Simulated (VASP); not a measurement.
# NiO2 (P-3m1) in VASP: notebook

Runs on NiO2. Level: PBE. Tasks: single point.

Program: VASP 6.6.1. These are calculated values, not measurements. Logs are shortened: lines on timing, memory, paths and dates and some standing lists are left out, and cuts for length are marked.

### 1 Starting point

The structure is trigonal, space group P-3m1 (No. 164). The conventional cell has a = 2.799 Å, b = 2.799 Å, c = 4.618 Å, α = 90.00°, β = 90.00°, γ = 120.00°. Ni (site symmetry -3m) is surrounded by 6 O at 1.88 Å. O (site symmetry 3m) is surrounded by 3 Ni at 1.88 Å.

The cell comes from a database or a generator and needn't be the stable form of this composition.

### 2 Single point, PBE, collinear spin, ferromagnetic start

INCAR reads:

```
SYSTEM = NiO2
PREC = Low ; ENCUT = 550
EDIFF = 1E-6 ; ISMEAR = 0
SIGMA = 0.05 ; LREAL = .FALSE.
LASPH = .TRUE. ; NELM = 100
ALGO = Normal ; ISIF = 2
LWAVE = .FALSE. ; LCHARG = .FALSE.
ISPIN = 2 ; MAGMOM = 1 0 0
LORBIT = 11 ; LMAXMIX = 4
GGA = PE ; ADDGRID = .FALSE.
```

KPOINTS reads:

```
regular mesh
0
G
  8 8 4
  0 0 0
```

POSCAR reads:

```
NiO2
1.0
    2.7987818650      0.0000000000      0.0000000000
   -1.3993909325      2.4238161948      0.0000000000
    0.0000000000      0.0000000000      4.6182730000
Ni O
1 2
Direct
    0.0000000000      0.0000000000      0.5000000000
    0.3333333333      0.6666666667      0.2939610000
    0.6666666667      0.3333333333      0.7060390000
```

Potentials or basis: VASP PAW PBE potentials, release 64 (Ni, O).

Started as:

```
> cat potpaw_PBE.64/Ni/POTCAR potpaw_PBE.64/O/POTCAR > POTCAR
> mpirun -np 1 vasp_std > vasp.out
```

OUTCAR:

```text
SYSTEM = NiO2
   PREC = Low
   ENCUT = 550
   EDIFF = 1E-6
   ISMEAR = 0
   LREAL = .FALSE.
   LASPH = .TRUE.
   NELM = 100
   ISIF = 2
   ISPIN = 2
   LORBIT = 11
   GGA = PE

 Found     35 irreducible k-points:

 Following reciprocal coordinates:
            Coordinates               Weight
  0.000000  0.000000  0.000000      1.000000
  0.125000  0.000000  0.000000      6.000000
  0.250000  0.000000  0.000000      6.000000
  0.375000  0.000000  0.000000      6.000000
  0.500000  0.000000  0.000000      3.000000
  0.125000  0.125000  0.000000      6.000000
   k-points           NKPTS =     35   k-points in BZ     NKDIM =     35   number of bands    NBANDS=     16
   number of dos      NEDOS =    301   number of ions     NIONS =      3
   total plane-waves  NPLWV =   7168
   dimension x,y,z NGX =    16 NGY =   16 NGZ =   28
   dimension x,y,z NGXF=    16 NGYF=   16 NGZF=   28
   ions per type =               1   2
   NGX,Y,Z   is equivalent  to a cutoff of   9.50,  9.50, 10.08 a.u.
   NGXF,Y,Z  is equivalent  to a cutoff of   9.50,  9.50, 10.08 a.u.
 SYSTEM =  NiO2
   PREC   = low       normal or accurate (medium, high low for compatibility)
   ISTART =      0    job   : 0-new  1-cont  2-samecut
   ICHARG =      2    charge: 1-file 2-atom 10-const
   ISPIN  =      2    spin polarized calculation?
   LNONCOLLINEAR =      F non collinear calculations
   LSORBIT =      F    spin-orbit coupling
   LASPH  =      T    aspherical Exc in radial PAW
   ENCUT  =  550.0 eV  40.42 Ry    6.36 a.u.   5.35  5.35  8.83*2*pi/ulx,y,z
   NELM   =    100;   NELMIN=  2; NELMDL= -5     # of ELM steps
   EDIFF  = 0.1E-05   stopping-criterion for ELM
   LREAL  =      F    real-space projection
   EDIFFG = 0.1E-04   stopping-criterion for IOM
   NSW    =      0    number of steps for IOM
   IBRION =     -1    ionic relax: 0-MD 1-quasi-New 2-CG
   NFREE  =      0    steps in history (QN), initial steepest desc. (CG)
   ISIF   =      2    stress and relaxation
   ISYM   =      2    0-nonsym 1-usesym 2-fastsym
   POTIM  = 0.5000    time-step for ionic-motion
   TEBEG  =    0.0;   TEEND  =   0.0 temperature during run
   PSTRESS=    0.0 pullay stress
   NELECT =      22.0000    total number of electrons
   NUPDOWN=      -1.0000    fix difference up-down
   EMIN   =  10.00;   EMAX   =-10.00  energy-range for DOS
   EFERMI =   0.00;   METHOD = LEGACY
   ISMEAR =     0;   SIGMA  =   0.05  broadening in eV -4-tet -1-fermi 0-gaus
   EFERMI_NEDOS =   21; number of points for ismear=-14 and -15
   IALGO  =     38    algorithm
   IMIX   =      4    mixing-type and parameters
     AMIX     =   0.40;   BMIX     =  1.00
     AMIX_MAG =   1.60;   BMIX_MAG =  1.00
  volume/ion in A,a.u.               =      10.44        70.47
  Fermi-wavevector in a.u.,A,eV,Ry     =   1.455123  2.749783 28.808732  2.117382
  Thomas-Fermi vector in A             =   2.572194
   LORBIT       =     11    0 simple, 1 ext, 2 COOP (PROOUT), +10 PAW based schemes
   GGA     = PE    functional components
   LHFCALC =     F    Hartree Fock is set to
   AEXX    =    0.0000 exact exchange contribution
   IVDW    =     0    specifies the selected vdW correction
   LEPSILON=     F    determine dielectric tensor
   LRPA    =     F    only Hartree local field effects (RPA)
 spin polarized calculation
 Gauss-broadening in eV      SIGMA  =   0.05
  energy-cutoff  :      550.00
  volume of cell :       31.33
 maximum number of plane-waves:       941
   NGX = 11   NGY = 11   NGZ = 17

 number of electron      22.0000340 magnetization       0.0000155

 number of electron      22.0000335 magnetization      -0.0000062

 Free energy of the ion-electron system (eV)
  ---------------------------------------------------
  ext. energy  EPLUGINS =         0.00000000
  ---------------------------------------------------
  free energy    TOTEN  =       -17.45666013 eV

  energy without entropy =      -17.45666013  energy(sigma->0) =      -17.45666013

 E-fermi :   2.8982     XC(G=0): -10.7899

 val. band max:        2.6827105269   @ k =   0.1250   0.0000   0.5000
 cond. band min:       3.6534996319   @ k =   0.2500   0.0000   0.2500
 fundamental gap:      0.9707891050
 Fermi energy:         2.8982459250

 spin component 1

 k-point     1 :       0.0000    0.0000    0.0000
  band No.  band energies     occupation
      1     -16.8490      1.00000
      2     -14.4461      1.00000
      3      -3.0385      1.00000
      4      -2.7090      1.00000
      5      -2.7089      1.00000
      6       0.5469      1.00000
[... 8 lines left out ...]
     15      13.9113      0.00000
     16      17.6950      0.00000

 k-point     2 :       0.1250    0.0000    0.0000
  band No.  band energies     occupation
      1     -16.6487      1.00000
      2     -14.4587      1.00000
      3      -2.8199      1.00000
      4      -2.7596      1.00000
      5      -2.5851      1.00000
      6      -0.0406      1.00000
[... 8 lines left out ...]
     15      14.6650      0.00000
     16      17.7051      0.00000

 k-point     3 :       0.2500    0.0000    0.0000
  band No.  band energies     occupation
      1     -16.1157      1.00000
      2     -14.5081      1.00000
      3      -2.8680      1.00000
      4      -2.2914      1.00000
      5      -2.2019      1.00000
      6      -1.3625      1.00000
[... 8 lines left out ...]
     15      16.2004      0.00000
     16      17.6969      0.00000

 k-point     4 :       0.3750    0.0000    0.0000
  band No.  band energies     occupation
      1     -15.4533      1.00000
      2     -14.6304      1.00000
      3      -3.3416      1.00000
      4      -2.0662      1.00000
      5      -2.0657      1.00000
      6      -1.2734      1.00000
[... 8 lines left out ...]
     15      16.5606      0.00000
     16      17.4644      0.00000

 k-point     5 :       0.5000    0.0000    0.0000
  band No.  band energies     occupation
      1     -14.9823      1.00000
      2     -14.8558      1.00000
      3      -3.7898      1.00000
      4      -2.0211      1.00000
      5      -1.7160      1.00000
      6      -1.1369      1.00000
[... 8 lines left out ...]
     15      16.1335      0.00000
     16      16.9201      0.00000

 k-point     6 :       0.1250    0.1250    0.0000
  band No.  band energies     occupation
      1     -16.2819      1.00000
      2     -14.4886      1.00000
      3      -2.8055      1.00000
      4      -2.4236      1.00000
      5      -2.3787      1.00000
      6      -0.7965      1.00000
[... 8 lines left out ...]
     15      15.8690      0.00000
     16      17.6990      0.00000

 [... further k-points ...]

 spin component 2

 k-point     1 :       0.0000    0.0000    0.0000
  band No.  band energies     occupation
      1     -16.8490      1.00000
      2     -14.4461      1.00000
      3      -3.0384      1.00000
      4      -2.7089      1.00000
      5      -2.7089      1.00000
      6       0.5471      1.00000
[... 8 lines left out ...]
     15      13.9114      0.00000
     16      17.6950      0.00000

 k-point     2 :       0.1250    0.0000    0.0000
  band No.  band energies     occupation
      1     -16.6487      1.00000
      2     -14.4587      1.00000
      3      -2.8199      1.00000
      4      -2.7596      1.00000
      5      -2.5851      1.00000
      6      -0.0405      1.00000
[... 8 lines left out ...]
     15      14.6650      0.00000
     16      17.7051      0.00000

 k-point     3 :       0.2500    0.0000    0.0000
  band No.  band energies     occupation
      1     -16.1157      1.00000
      2     -14.5081      1.00000
      3      -2.8680      1.00000
      4      -2.2914      1.00000
      5      -2.2019      1.00000
      6      -1.3625      1.00000
[... 8 lines left out ...]
     15      16.2004      0.00000
     16      17.6969      0.00000

 k-point     4 :       0.3750    0.0000    0.0000
  band No.  band energies     occupation
      1     -15.4533      1.00000
      2     -14.6305      1.00000
      3      -3.3415      1.00000
      4      -2.0662      1.00000
      5      -2.0657      1.00000
      6      -1.2733      1.00000
[... 8 lines left out ...]
     15      16.5607      0.00000
     16      17.4645      0.00000

 k-point     5 :       0.5000    0.0000    0.0000
  band No.  band energies     occupation
      1     -14.9823      1.00000
      2     -14.8558      1.00000
      3      -3.7898      1.00000
      4      -2.0211      1.00000
      5      -1.7160      1.00000
      6      -1.1369      1.00000
[... 8 lines left out ...]
     15      16.1336      0.00000
     16      16.9201      0.00000

 k-point     6 :       0.1250    0.1250    0.0000
  band No.  band energies     occupation
      1     -16.2819      1.00000
      2     -14.4886      1.00000
      3      -2.8054      1.00000
      4      -2.4235      1.00000
      5      -2.3787      1.00000
      6      -0.7965      1.00000
[... 8 lines left out ...]
     15      15.8690      0.00000
     16      17.6991      0.00000

 [... further k-points ...]

------------------------ aborting loop because EDIFF is reached ----------------------------------------

  FORCE on cell =-STRESS in cart. coord.  units (eV):
  Direction    XX          YY          ZZ          XY          YZ          ZX
  --------------------------------------------------------------------------------------
  -------------------------------------------------------------------------------------
  Total        0.9128233      0.9128233      0.3190756      0.0000000     -0.0000000      0.0000000
  in kB       46.6819455     46.6819455     16.3175857      0.0000000     -0.0000000      0.0000000
  external PRESSURE =      36.5604922 kB  Pullay stress =       0.0000000 kB

 VOLUME and BASIS-vectors are now :
 -----------------------------------------------------------------------------
  energy-cutoff  :      550.00
  volume of cell :       31.33
      direct lattice vectors                 reciprocal lattice vectors
     2.798781865  0.000000000  0.000000000     0.357298299  0.206286269  0.000000000
    -1.399390933  2.423816195  0.000000000     0.000000000  0.412572538  0.000000000
     0.000000000  0.000000000  4.618273000     0.000000000  0.000000000  0.216531158

 POSITION                                       TOTAL-FORCE (eV/Angst)
 -----------------------------------------------------------------------------------
      0.00000      0.00000      2.30914        -0.000000      0.000000      0.000000
     -0.00000      1.61588      1.35759        -0.000000     -0.000000     -0.045589
      1.39939      0.80794      3.26068         0.000000      0.000000      0.045589
 -----------------------------------------------------------------------------------
    total drift:                                0.000000      0.000000      0.000000

  FREE ENERGIE OF THE ION-ELECTRON SYSTEM (eV)
  ---------------------------------------------------
  free  energy   TOTEN  =       -17.4566601341 eV

  energy  without entropy=      -17.4566601341  energy(sigma->0) =      -17.45666013

 total charge

# of ion       s       p       d       tot
------------------------------------------
    1        0.504   0.800   8.204   9.509
    2        1.592   3.324   0.000   4.916
    3        1.592   3.324   0.000   4.916
--------------------------------------------------
tot          3.688   7.447   8.204  19.340

 magnetization (x)

# of ion       s       p       d       tot
------------------------------------------
    1       -0.000  -0.000   0.000   0.000
    2       -0.000  -0.000   0.000  -0.000
    3       -0.000  -0.000   0.000  -0.000
--------------------------------------------------
tot         -0.000  -0.000   0.000  -0.000
```

Run time: 23 s. Hardware: 1 thread of Intel Xeon Platinum 8375C at 2.90GHz (Ice Lake), shared host; peak memory 0.13 GiB.

The run converged, but some of its settings lie outside the range that counts as converged, so its numbers aren't taken as properties of the crystal.

What came out:

| Property | Result |
| --- | --- |
| Free energy | -17.4567 eV |
| Pressure | 3.7 GPa |
| Largest force | 0.046 eV/Å |
| Band gap on the k mesh | 0.97 eV, indirect (least direct gap 1.16 eV) |
| Net moment | 0.00 μB per cell |
| Valence electrons inside the program's atomic spheres | Ni 9.51; O 4.92 |

### 3 Single point, PBE, collinear spin, ferromagnetic start

INCAR is that of step 2.

KPOINTS is that of step 2.

POSCAR reads:

```
NiO2
1.0
    2.7987818650      0.0000000000      0.0000000000
   -1.3993909325      2.4238161948      0.0000000000
    0.0000000000      0.0000000000      4.6182730000
Ni O
1 2
Direct
    0.0014960000      0.0073980000      0.4971890000
    0.3507170000      0.6562750000      0.3013340000
    0.6757800000      0.3073670000      0.7133600000
```

Potentials or basis: VASP PAW PBE potentials, release 64 (Ni, O).

Started as:

```
> cat potpaw_PBE.64/Ni/POTCAR potpaw_PBE.64/O/POTCAR > POTCAR
> mpirun -np 1 vasp_std > vasp.out
```

Wall time 72 s (1 thread of Intel Xeon Platinum 8375C at 2.90GHz (Ice Lake), shared host); peak memory 0.2 GiB.

The run converged, but some of its settings lie outside the range that counts as converged, so its numbers aren't taken as properties of the crystal.

Results:

- Free energy: -17.3164 eV
- Pressure: 5.5 GPa
- Largest force: 2.596 eV/Å
- Band gap on the k mesh: 0.88 eV, indirect (least direct gap 1.09 eV)
- Net moment: 0.00 μB per cell
- Valence electrons inside the program's atomic spheres: Ni 9.53; O 4.94, 4.90

### 4 Single point, PBE, collinear spin, ferromagnetic start

INCAR, as its differences from that of step 3:

```diff
@@ -1,3 +1,3 @@
 SYSTEM = NiO2
-PREC = Low ; ENCUT = 550
+PREC = Normal ; ENCUT = 550
 EDIFF = 1E-6 ; ISMEAR = 0
```

KPOINTS is that of step 3.

POSCAR reads:

```
NiO2
1.0
    2.7987818650      0.0000000000      0.0000000000
   -1.3993909325      2.4238161948      0.0000000000
    0.0000000000      0.0000000000      4.6182730000
Ni O
1 2
Direct
    0.0000000000      0.0000000000      0.5000000000
    0.3333333333      0.6666666667      0.2939610000
    0.6666666667      0.3333333333      0.7060390000
```

Started as:

```
> cat potpaw_PBE.64/Ni/POTCAR potpaw_PBE.64/O/POTCAR > POTCAR
> mpirun -np 1 vasp_std > vasp.out
```

It took 21 s on 1 thread of Intel Xeon Platinum 8375C at 2.90GHz (Ice Lake), shared host; peak memory 0.14 GiB.

The run converged, but some of its settings lie outside the range that counts as converged, so its numbers aren't taken as properties of the crystal.

What came out:

```
Free energy                                           : -17.4493 eV
Pressure                                              : 3.5 GPa
Largest force                                         : 0.030 eV/Å
Band gap on the k mesh                                : 0.97 eV, indirect (least direct gap 1.16 eV)
Net moment                                            : 0.00 μB per cell
Valence electrons inside the program's atomic spheres : Ni 9.51; O 4.92
```

### 5 Single point, PBE, collinear spin, ferromagnetic start

INCAR is that of step 4.

KPOINTS is that of step 4.

POSCAR reads:

```
NiO2
1.0
    2.7987818650      0.0000000000      0.0000000000
   -1.3993909325      2.4238161948      0.0000000000
    0.0000000000      0.0000000000      4.6182730000
Ni O
1 2
Direct
    0.0014960000      0.0073980000      0.4971890000
    0.3507170000      0.6562750000      0.3013340000
    0.6757800000      0.3073670000      0.7133600000
```

Started as:

```
> cat potpaw_PBE.64/Ni/POTCAR potpaw_PBE.64/O/POTCAR > POTCAR
> mpirun -np 1 vasp_std > vasp.out
```

Run time: 74 s. Hardware: 1 thread of Intel Xeon Platinum 8375C at 2.90GHz (Ice Lake), shared host; peak memory 0.22 GiB.

These settings aren't checked as converged: the numbers below hold their error.

What came out:

```
Free energy                                           : -17.3097 eV
Pressure                                              : 5.3 GPa
Largest force                                         : 2.599 eV/Å
Band gap on the k mesh                                : 0.88 eV, indirect (least direct gap 1.09 eV)
Net moment                                            : 0.00 μB per cell
Valence electrons inside the program's atomic spheres : Ni 9.53; O 4.94, 4.90
```

### 6 Single point, PBE, collinear spin, ferromagnetic start

INCAR, as its differences from that of step 5:

```diff
@@ -1,5 +1,5 @@
 SYSTEM = NiO2
-PREC = Normal ; ENCUT = 550
+PREC = Accurate ; ENCUT = 550
 EDIFF = 1E-6 ; ISMEAR = 0
-SIGMA = 0.05 ; LREAL = .FALSE.
+SIGMA = 0.05 ; LREAL = Auto
 LASPH = .TRUE. ; NELM = 100
```

KPOINTS is that of step 5.

POSCAR reads:

```
NiO2
1.0
    2.7987818650      0.0000000000      0.0000000000
   -1.3993909325      2.4238161948      0.0000000000
    0.0000000000      0.0000000000      4.6182730000
Ni O
1 2
Direct
    0.0000000000      0.0000000000      0.5000000000
    0.3333333333      0.6666666667      0.2939610000
    0.6666666667      0.3333333333      0.7060390000
```

Potentials or basis: VASP PAW PBE potentials, release 64 (Ni, O).

Started as:

```
> cat potpaw_PBE.64/Ni/POTCAR potpaw_PBE.64/O/POTCAR > POTCAR
> mpirun -np 1 vasp_std > vasp.out
```

Run time: 99 s. Hardware: 1 thread of Intel Xeon Platinum 8375C at 2.90GHz (Ice Lake), shared host; peak memory 0.18 GiB.

The run converged, but some of its settings lie outside the range that counts as converged, so its numbers aren't taken as properties of the crystal.

Results:

```
Free energy                                           : -17.4499 eV
Pressure                                              : 3.5 GPa
Largest force                                         : 0.027 eV/Å
Band gap on the k mesh                                : 0.97 eV, indirect (least direct gap 1.16 eV)
Net moment                                            : 0.00 μB per cell
Valence electrons inside the program's atomic spheres : Ni 9.51; O 4.92
```
